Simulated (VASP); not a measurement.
Crystal: InCo3N.

```
In Co N
1.0
     3.82710    0.00000    0.00000
     0.00000    3.82710    0.00000
     0.00000    0.00000    3.82710
In Co N
1 3 1
Direct
  0.00000 0.00000 0.00000
  0.00000 0.50000 0.50000
  0.50000 0.00000 0.50000
  0.50000 0.50000 0.00000
  0.50000 0.50000 0.50000
```

The cell comes from a database or a generator and needn't be the stable form of this composition.

Base run:

* Program: VASP 6.6.1
* Functional: TB-mBJ
* Potentials or basis: VASP PAW PBE potentials, release 64 (In_d, Co, N)
* Cutoff: 520 eV
* k mesh: 5 × 5 × 5
* Occupations: fermi-dirac, width 0.05 eV
* Spin: collinear spin, ferromagnetic start
* Starting moments: [0.0, 2.0, 2.0, 2.0, 0.0] μB

Its results: net moment 3.50 μB per cell; site moments In -0.05; Co +1.18; N +0.20 μB.

Q: After a change of settings the same cell gave: net moment 2.83 μB per cell; site moments In -0.05; Co +0.95; N +0.11 μB. Which change was it?
A. functional from TB-mBJ to r2SCAN
B. functional from TB-mBJ to revPBE
C. functional from TB-mBJ to PBEsol
D. functional from TB-mBJ to BLYP

A: B.

Run times: 12 timed runs behind this (inputs of 5 atoms) needed 1.7 to 8.3 min of wall time each (median 2.1 min), on one MPI rank of Intel Xeon Platinum 8259CL (Skylake/Cascade Lake). Among them: PBEsol band structure, 1.9 min; TB-mBJ band structure, 6.8 min. Each time covers all that its run computed. The hosts were shared, so the times are rough.
